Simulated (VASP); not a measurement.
# GaAgSe₂: transport in the constant relaxation-time approximation, 8 variants

GaAgSe₂, I-42d (no. 122), 8 atoms in the cell.

| Functional | Variation | Dense mesh (KPOINTS_ELPH) | Electron mobility at 300 K (cm^2/(V s)) | Hole mobility at 300 K (cm^2/(V s)) | Electrons less holes for that mobility (10^18 cm^-3) | Holes less electrons for that mobility (10^18 cm^-3) | Seebeck coefficient under electron doping at 300 K (uV/K) |
|---|---|---|---|---|---|---|---|
| PBE | as recommended | 19 × 19 × 19 | 216 | 28 | 5.00 | 5.00 | -86 |
| PBEsol | as recommended | 19 × 19 × 19 | 226 | 30 | 5.00 | 5.00 | -83 |
| LDA | as recommended | 19 × 19 × 19 | 234 | 31 | 5.00 | 5.00 | -81 |
| r2SCAN | as recommended | 19 × 19 × 19 | 181 | 25 | 5.00 | 5.00 | -99 |
| PBE | range of temperatures, another relaxation time | 19 × 19 × 19 | 108 | 14 | 5.00 | 5.00 | -86 |
| PBE | linear energy grid | 19 × 19 × 19 | 216 | 28 | 5.00 | 5.00 | -86 |
| PBE | band velocities written | 6 × 6 × 6 | 65 | 19 | 5.00 | 5.00 | -79 |
| PBE | carriers typed another way | 19 × 19 × 19 | 215 | 28 | 5.12 | 5.12 | -85 |

Limits: Conductivity, mobility and heat conductivity scale with the typed relaxation time, here the same at all temperatures, so the change of scattering with temperature is missing; runs without spin-orbit coupling miss its shifts and splittings of the bands, which are large with heavy elements; convergence in the dense mesh isn't shown: a finer one can change the values by tens of percent, and electrons in a sharp valley severalfold.

## Input of the first row

INCAR:
```
  ALGO = Normal
  EDIFF = 1E-8
  EFERMI = MIDGAP
  ELPH_FERMI_NEDOS = 2001
  ELPH_ISMEAR = -24
  ELPH_MODE = TRANSPORT
  ELPH_SCATTERING_APPROX = CRTA
  ELPH_SELFEN_CARRIER_DEN = -5e19 -5e18 5e18 5e19
  ELPH_SELFEN_TEMPS = 200 300 400 600 800
  ENCUT = 380
  GGA = PE
  ISMEAR = 0
  KPAR = 4
  LASPH = True
  LCHARG = False
  LREAL = False
  LWAVE = False
  NELM = 100
  PREC = Accurate
  SIGMA = 0.01
  TRANSPORT_NEDOS = 2001
  TRANSPORT_RELAXATION_TIME = 1E-14
```

KPOINTS:
```
k-points
0
Gamma
  5 5 5
```

KPOINTS_ELPH:
```
Automatic mesh
0
Gamma
  19 19 19
  0 0 0
```

POSCAR:
```
GaAgSe2
1.0
   -2.9960500000      2.9960500000      5.4415000000
    2.9960500000     -2.9960500000      5.4415000000
    2.9960500000      2.9960500000     -5.4415000000
Ag Se Ga
2 4 2
Direct
    0.7500000000      0.2500000000      0.5000000000
    0.0000000000      0.0000000000      0.0000000000
    0.1633000000      0.6250000000      0.0383000000
    0.8750000000      0.8367000000      0.4617000000
    0.5867000000      0.1250000000      0.9617000000
    0.3750000000      0.4133000000      0.5383000000
    0.2500000000      0.7500000000      0.5000000000
    0.5000000000      0.5000000000      0.0000000000
```

Commands:
```
cat potpaw_PBE.64/Ag/POTCAR potpaw_PBE.64/Se/POTCAR potpaw_PBE.64/Ga_d/POTCAR > POTCAR
mpirun -np 4 vasp_std > vasp.out
```

Changes of the last row against the first:
```
- ELPH_SELFEN_CARRIER_DEN = -5e19 -5e18 5e18 5e19
+ ELPH_SELFEN_CARRIER_PER_CELL = -0.05 -0.01 -0.001 0.001 0.01 0.05
```

VASP 6.6.1 took 848 s on 4 cores (Intel Xeon Platinum 8488C (Sapphire Rapids)), a shared host.
